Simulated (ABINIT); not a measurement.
Crystal: TiRh.

```
Rh Ti
1.0
     2.98800    0.00000    0.00000
     0.00000    2.98800    0.00000
     0.00000    0.00000    3.35000
Rh Ti
1 1
Direct
  0.00000 0.00000 0.00000
  0.50000 0.50000 0.50000
```

| Property | Result |
| --- | --- |
| Program | ABINIT 10.8.3 (patched build) |
| Task | relaxation of cell and atoms |
| Functional | PBE |
| Dispersion | D3 |
| Potentials or basis | JTH PAW PBE v2.0 |
| Cutoff | 435 eV |
| k mesh | 9 × 9 × 8 |
| Occupations | fermi-dirac, width 0.05 eV |
| Spin | no spin polarisation |

At the start: pressure -6.6 GPa; volume 14.95 Å³/atom.

Problem. How do energy, volume and symmetry change on relaxing?

Solution. Over 6 steps the energy falls by 16.9 meV/atom and the volume is 14.43 Å³/atom (-3.5 %); space group P4/mmm (No. 123, to 0.05 Å).

Step by step:
```tsv
step	energy change (eV)	largest force (eV/Å)	pressure (GPa)	volume (Å³)
1	0.0000	0.0000	-6.55	29.91
2	-0.0144	0.0000	-4.24	29.52
3	-0.0262	0.0000	0.74	28.77
4	-0.0276	0.0000	0.66	28.78
5	-0.0339	0.0000	-0.11	28.88
6	-0.0337	0.0000	0.00	28.87
```

Final structure:
```
Rh Ti
1.0
     2.91031    0.00000    0.00000
     0.00000    2.91031    0.00000
     0.00000    0.00000    3.40851
Rh Ti
1 1
Direct
  0.00000 0.00000 0.00000
  0.50000 0.50000 0.50000
```

Caveat: the log and the count of SCF iterations are those of the last ABINIT call alone; pairwise dispersion overbinds metals, which lowers pressure and volume.

The PBE+D3 cell relaxation behind this (2 atoms in its input) took 5.3 min on one thread of Arm Neoverse V1. The host was shared with other jobs, which can slow a run.
